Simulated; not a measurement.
**ZnWO4: the cell at several levels of theory**

The task here is to estimate one member of a computed series from the others.

The runs shown are made with an electronic-structure code. PAW datasets, plane waves, zero pressure. Calculated at 0 K for a non-magnetic cell.

## The cell

The symmetry is P2/c (No. 13, monoclinic); a = 4.699 Å, b = 5.729 Å, c = 4.937 Å, β = 90.6° in the conventional setting, 11.07 Å³ an atom. Zn has 6 O at 2.03–2.23 Å; W has 6 O at 1.80–2.14 Å; O has 2 W at 1.92–2.14 Å and 1 Zn at 2.03 Å; O has 1 W at 1.80 Å and 2 Zn at 2.09–2.23 Å.

Structure file:

```
CELL_PARAMETERS angstrom
4.69860 0.00000 0.00000
0.00000 5.72930 0.00000
-0.05299 0.00000 4.93642
ATOMIC_POSITIONS crystal
Zn 0.50000 0.68400 0.25000
Zn 0.50000 0.31600 0.75000
W 0.00000 0.18258 0.25000
W 0.00000 0.81742 0.75000
O 0.21690 0.10510 0.93630
O 0.78310 0.10510 0.56370
O 0.78310 0.89490 0.06370
O 0.21690 0.89490 0.43630
O 0.25650 0.37770 0.39960
O 0.74350 0.37770 0.10040
O 0.74350 0.62230 0.60040
O 0.25650 0.62230 0.89960
```

The first run:

Contents of input.yaml:

```yaml
crystal:
  lattice:
    - [4.6986, 0.0, 0.0]
    - [0.0, 5.7293, 0.0]
    - [-0.052988409, 0.0, 4.9364156144]
  atoms:
    - { symbol: Zn, position: [0.5, 0.684, 0.25] }
    - { symbol: Zn, position: [0.5, 0.316, 0.75] }
    - { symbol: W, position: [0.0, 0.18258, 0.25] }
    - { symbol: W, position: [0.0, 0.81742, 0.75] }
    - { symbol: O, position: [0.2169, 0.1051, 0.9363] }
    - { symbol: O, position: [0.7831, 0.1051, 0.5637] }
    - { symbol: O, position: [0.7831, 0.8949, 0.0637] }
    - { symbol: O, position: [0.2169, 0.8949, 0.4363] }
    - { symbol: O, position: [0.2565, 0.3777, 0.3996] }
    - { symbol: O, position: [0.7435, 0.3777, 0.1004] }
    - { symbol: O, position: [0.7435, 0.6223, 0.6004] }
    - { symbol: O, position: [0.2565, 0.6223, 0.8996] }
kpoints:
  mp_grid: { grid: [6, 4, 6] }
hamiltonian:
  xc: pbe
scf:
  occupations: { method: fermi_dirac, width: 0.02 }
relax:
  f_tol: 0.005
  cell: {}
```

Launch:

```console
dft run input.yaml --threads 8 --pin off --max-ram 20275MiB --backend cpu --events-out ev --progress --plain --runs-dir out
```

Among the steps run: Relaxation with PBE; r2SCAN: cell and atoms; PBEsol: cell and atoms; LDA: cell and atoms.

One of the session's tables, all rows but one given; the rest of the session is left out.

| level | a (Å) | b (Å) | c (Å) | β (°) | volume (Å³/atom) |
| --- | --- | --- | --- | --- | --- |
| PBE | 4.733 | 5.825 | 4.957 | 90.918 | 11.389 |
| r2SCAN | 4.674 | 5.725 | 4.912 | 90.564 | 10.954 |
| PBEsol | 4.665 | 5.716 | 4.908 | 90.600 | 10.904 |
| LDA | ? | ? | ? | ? | ? |

Estimate the missing values for LDA.

**Answer.** a (Å): 4.607; b (Å): 5.642; c (Å): 4.867; β (°): 90.375; volume (Å³/atom): 10.542. In the column «a (Å)» it is the lowest.

In words: The first relaxation changed the volume by +2.8 % from the start. LDA gives the smallest cell and PBE the largest; they differ by 8.0 % in volume, a mean of 2.6 % in length.

Wall-clock times with 12 atoms in the input: PBEsol relaxation, 30 s; LDA relaxation, 34 s; PBE relaxation, 36 s; r2SCAN relaxation, 43 s. They ran on 8 threads of Intel Xeon 6975P-C (Granite Rapids). This isn't a like-for-like benchmark. The hosts were shared with other jobs. The program was a development build.
